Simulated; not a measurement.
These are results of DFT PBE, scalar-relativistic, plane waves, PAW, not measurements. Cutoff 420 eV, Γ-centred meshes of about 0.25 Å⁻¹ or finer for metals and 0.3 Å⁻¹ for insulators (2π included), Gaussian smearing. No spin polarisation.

These are static total energies at zero pressure.

Two relaxed structures of Ca₃PbO:

A.

```
Ca Pb O
1.0
     4.31278    2.48998    3.59967
    -4.31278    2.48998    3.59967
     0.00000   -4.97996    3.59967
Ca Pb O
3 1 1
Direct
  0.38536 0.98497 0.38536
  0.98497 0.38536 0.38536
  0.38536 0.38536 0.98497
  0.49854 0.49854 0.49854
  0.18126 0.18126 0.18126
```

B.

```
Ca Pb O
1.0
     4.87221    0.00000    0.00000
     0.00000    4.87221    0.00000
     0.00000    0.00000    4.87221
Ca Pb O
3 1 1
Direct
  0.00000 0.50000 0.50000
  0.50000 0.50000 0.00000
  0.50000 0.00000 0.50000
  0.00000 0.00000 0.00000
  0.50000 0.50000 0.50000
```

Question: Which is lower in energy, and by how much?

Answer: B is lower, by 0.56 eV/atom. A has space group R3m (No. 160), 46.4 Å³/atom and no gap on its mesh; B has the antiperovskite type, space group Pm-3m (No. 221), 23.1 Å³/atom and no gap. Counting Ca or Pb atoms around O (for each partner element, those within 1.25 times its shortest distance or 1.15 times the sum of covalent radii, where it is the nearest in units of that sum or under 1.3), A has O 3 and B has O 6. The denser one is the lower, and pressure would at first widen the difference. Both come from trial cells of a structure search. B has the structure into which a cell as deposited in COD relaxes.

These runs have no spin–orbit coupling, which can matter for Pb. The zero gap of R3m, Pm-3m may come from the functional, which often closes small gaps, or the cell may be a true semimetal. With atoms moved at random, B came back. A had no clear such test and can be a saddle point.

Wall time of the runs, where recorded: PBE cell relaxation (4 runs, 5 atoms), 21 s to 7.5 min each on one thread; PBE phonon run, 6.3 min on 3 threads. They ran on Arm Neoverse N1. Launch command of the longest: `dft run input.yaml --threads 1 --pin off --max-ram 2560MiB --backend cpu --events-out ev --progress --plain --runs-dir out`. The times give a sense of scale, and aren't a controlled comparison. The hosts were shared, so the times are rough. The program was a development build.
